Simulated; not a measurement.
Here is a calculation.

File input.yaml:

```yaml
crystal:
  lattice:
    - [1.4958539147, 0.8636316603, 4.9211385085]
    - [-1.4958539147, 0.8636316603, 4.9211385085]
    - [0.0, -1.7272633207, 4.9211385085]
  atoms:
    - { symbol: Fe, position: [0.5, 0.5, 0.5], spin: 4.5 }
    - { symbol: O, position: [0.232084, 0.232084, 0.232084] }
    - { symbol: O, position: [0.767916, 0.767916, 0.767916] }
hamiltonian:
  xc: pbe
  pseudopotentials: { kind: paw }
magnetization:
  spin_polarized: true
  initial_magnetization: 4.5
  spin_locking: { lock_magnetization: hard }
kpoints:
  mp_grid: { grid: [9, 9, 9] }
scf:
  occupations: { method: fermi_dirac, width: 0.05 }
  lower_state_search: "off"
output:
  forces: true
  stress: true
  eigenvalues: true
  write_density: true
  write_potential: true
  elf: true
  volumetric_format: npy
```

Potentials or basis: built-in PAW.

Run with:

```console
$ dft run input.yaml --threads 2 --pin off --max-ram 5632MiB --backend cpu --events-out ev --progress --plain --runs-dir out
```

Question: What does it give for the largest force?

Answer: 0.265 eV/Å.

Question: Estimate the pressure.

Answer: -1.7 GPa.

Forces in eV/Å, atoms in the order of the input:
```
Fe   0.000  0.000  0.000
O    0.000  0.000 -0.265
O    0.000  0.000  0.265
```

Caveat: the pressure holds a Pulay correction of +0.7 GPa for the finite cutoff; the total moment is fixed, so each spin has its own Fermi level; a cell with one magnetic atom can't hold antiferromagnetic order, which such compounds often take; the thresholds are loose for stress.

Cost: the PBE single point behind this (3 atoms in its input) took 9.3 s of wall time on 2 threads of Arm Neoverse V1, with a peak memory of 0.38 GiB. The host was shared, so the time is rough. The program was a development build.
